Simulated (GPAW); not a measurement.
Here is a GPAW 26.7.0 calculation.

File run.py:

```python
from ase import Atoms
from ase.dft.bandgap import bandgap
from ase.io import write
from ase.units import GPa
from gpaw import GPAW, PW, setup_paths

setup_paths.insert(0, '.')

atoms = Atoms(['Cu', 'Cu', 'Cu', 'Cu', 'O', 'O'],
              cell=[[4.26, 0.0, 0.0],
                    [0.0, 4.26, 0.0],
                    [0.0, 0.0, 4.26]],
              scaled_positions=[[0.75, 0.25, 0.75],
                                [0.75, 0.75, 0.25],
                                [0.25, 0.75, 0.75],
                                [0.25, 0.25, 0.25],
                                [0.5, 0.5, 0.5],
                                [0.0, 0.0, 0.0]],
              pbc=True)

calc = GPAW(mode=PW(800),
            xc='BLYP',
            kpts={'size': (5, 5, 5), 'gamma': True},
            occupations={'name': 'fermi-dirac', 'width': 0.05},
            nbands=51,
            convergence={'density': 1e-05, 'energy': 1e-05},
            eigensolver='davidson',
            maxiter=150,
            txt='gpaw.txt')
atoms.calc = calc
energy = atoms.get_potential_energy()
forces = atoms.get_forces()
stress = atoms.get_stress()
calc.write('gs.gpw')
write('result.traj', atoms)
print(f'Energy: {energy:.6f} eV')
print('Forces (eV/A):')
print(forces.round(4))
print('Stress (GPa):', (stress / GPa).round(3))
print('Fermi level:', round(calc.get_fermi_level(), 4), 'eV')
print(f'Gap: {bandgap(calc)[0]:.4f} eV, direct: {bandgap(calc, direct=True)[0]:.4f} eV')

path = atoms.cell.bandpath('GXMGRX,MR', npoints=80, eps=1e-4)
bs_calc = calc.fixed_density(kpts=path, symmetry='off', nbands=72,
                             convergence={'bands': 'CBM+6.0', 'eigenstates': 1e-6}, txt='bands.txt')
bs = bs_calc.band_structure()
bs.write('bs.json')
print(f'Gap on the path: {bandgap(bs_calc)[0]:.4f} eV')
```

Potentials or basis: PAW data sets generated in the run's folder for this functional, pw.

The run is started by

```console
$ gpaw-setup -f BLYP Cu O
$ OMP_NUM_THREADS=1 python run.py
```

**Question.** Estimate the pressure.

**Answer.** 8.8 GPa.

**Question.** Estimate the band gap on the k mesh.

**Answer.** 0.67 eV, direct.

Levels at the corners of the path, in eV from the valence-band top:
```tsv
point	band 26	band 27	band 28	band 29	band 30	band 31
Γ	0.00	0.00	0.00	0.67	1.45	1.45
X	-1.19	-0.39	-0.39	2.39	2.39	4.40
M	-1.21	-0.65	-0.65	2.09	2.09	3.99
Γ	0.00	0.00	0.00	0.67	1.45	1.45
R	-0.58	-0.58	-0.58	2.66	2.66	2.66
X	-1.19	-0.39	-0.39	2.39	2.39	4.40
M	-1.21	-0.65	-0.65	2.09	2.09	3.99
R	-0.58	-0.58	-0.58	2.66	2.66	2.66
```

Caveat: with these Cu and Au data sets, volumes or pressures lay over 1.5 % or 2 GPa off other programs in two to four cells of ten.

**The experiment to reproduce.**

From “Importance of surface oxygen vacancies for ultrafast hot carrier relaxation and transport in Cu2O”, 2021, arxiv:2103.03167, for a bulk crystal of Cu2O: band gap 2.17 eV (direct).

A measured gap of Cu2O is 2.17 eV (direct; quoted in “Importance of surface oxygen vacancies for ultrafast hot carrier relaxation and transport in Cu2O”, 2021, arxiv:2103.03167); the calculated 0.67 eV misses it by -1.50 eV. So large a miss can be the level of theory's own, or it may mean another phase, state or a wrong row. The value is that of BLYP, without temperature or zero-point motion. Semilocal functionals fall short of measured gaps as a rule.

Time and hardware: the BLYP band structure behind this (6 atoms in its input) took 5 min on one thread of Arm Neoverse V1. The host was shared with other jobs, which can slow a run.
